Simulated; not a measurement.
## Symmetry broken, then relaxed in GaAs

Method: DFT r2SCAN, scalar-relativistic, plane waves, PAW. Cutoff 500 eV, Γ-centred 8×8×8 k-points, Gaussian smearing of 0.05 eV. No spin polarisation. Energies are free energies at this smearing, counted from the undisturbed cell; pressure is positive in compression.

The starting cell (relaxed at this level):

```
Ga As
1.0
     0.00000    2.83320    2.83320
     2.83320    0.00000    2.83320
     2.83320    2.83320    0.00000
Ga As
1 1
Direct
  0.00000 0.00000 0.00000
  0.75000 0.75000 0.75000
```

The atoms are displaced (Å, in the unstrained cell):

```csv
atom,ux,uy,uz
Ga1,0.090,0.003,-0.026
As2,-0.090,-0.003,0.026
```

The cell is strained by (0.0115, -0.0040, 0.0108, -0.0205, 0.0202, -0.0098) (xx, yy, zz, yz, xz, xy; engineering shear). Cell and atoms are then relaxed.

Question: Does the relaxation return to the undisturbed structure?

Answer: Yes (up to a choice of domain or origin): same space group and volume, and an energy 0.0 meV/atom from it. The disturbance itself cost 79.3 meV/atom. The final space group reads F-43m (tolerance 0.05 Å) and the volume changes by 0.00 %.

Final structure:

```
Ga As
1.0
     0.00005    2.83366    2.83375
     2.83248    0.00002    2.83380
     2.83232    2.83353    0.00018
Ga As
1 1
Direct
  0.00000 0.00000 0.00000
  0.75000 0.75000 0.75000
```

The relaxation, step by step (energy from the first step; small jumps at an unchanged geometry come where the plane waves are selected anew for the new cell):

| step | ΔE (meV/atom) | largest force component (eV/Å) | pressure (GPa) |
| --- | --- | --- | --- |
| 1 | 0.0 | 1.503 | -0.50 |
| 2 | -69.0 | 0.176 | 0.42 |
| 3 | -79.2 | 0.017 | -0.04 |
| 4 | -79.3 | 0.000 | 0.00 |
| 5 | -79.3 | 0.000 | 0.00 |

Frames along the relaxation (Å, eV/Å):

```xyz
2
Lattice="0.015 2.793 2.835 2.894 -0.043 2.892 2.852 2.808 0.000" Properties=species:S:1:pos:R:3:forces:R:3 pbc="T T T" step=1
Ga    0.090    0.003   -0.025   -1.503   -0.433    0.639
As    4.231    4.165    4.320    1.503    0.433   -0.639
2
Lattice="-0.002 2.901 2.899 2.826 0.046 2.852 2.795 2.824 0.075" Properties=species:S:1:pos:R:3:forces:R:3 pbc="T T T" step=2
Ga   -0.013    0.005   -0.001   -0.068   -0.176    0.109
As    4.228    4.323    4.370    0.068    0.176   -0.109
2
Lattice="0.000 2.841 2.841 2.826 0.002 2.839 2.824 2.838 0.003" Properties=species:S:1:pos:R:3:forces:R:3 pbc="T T T" step=3
Ga    0.000    0.000   -0.001   -0.017   -0.011    0.017
As    4.237    4.260    4.263    0.017    0.011   -0.017
2
Lattice="0.000 2.834 2.834 2.832 0.000 2.834 2.832 2.834 0.000" Properties=species:S:1:pos:R:3:forces:R:3 pbc="T T T" step=4
Ga    0.000    0.000    0.000    0.000    0.000    0.000
As    4.249    4.250    4.251    0.000    0.000    0.000
2
Lattice="0.000 2.834 2.834 2.832 0.000 2.834 2.832 2.834 0.000" Properties=species:S:1:pos:R:3:forces:R:3 pbc="T T T" step=5
Ga    0.000    0.000    0.000    0.000    0.000    0.000
As    4.249    4.250    4.251    0.000    0.000    0.000
```

Wall-clock times with 2 atoms in the input, where recorded: r2SCAN single point (2 runs), 4.7 to 21 s each on 1 to 2 threads; r2SCAN cell relaxation, 2.2 min on 2 threads. They ran on Arm Neoverse V2 or Intel Xeon Platinum 8488C (Sapphire Rapids). Launch command of the longest: `dft run input.yaml --threads 2 --pin off --max-ram 5120MiB --backend cpu --events-out ev --progress --plain --runs-dir out`. This isn't a like-for-like benchmark. The hosts were shared, so the times are rough. The program was a development build.
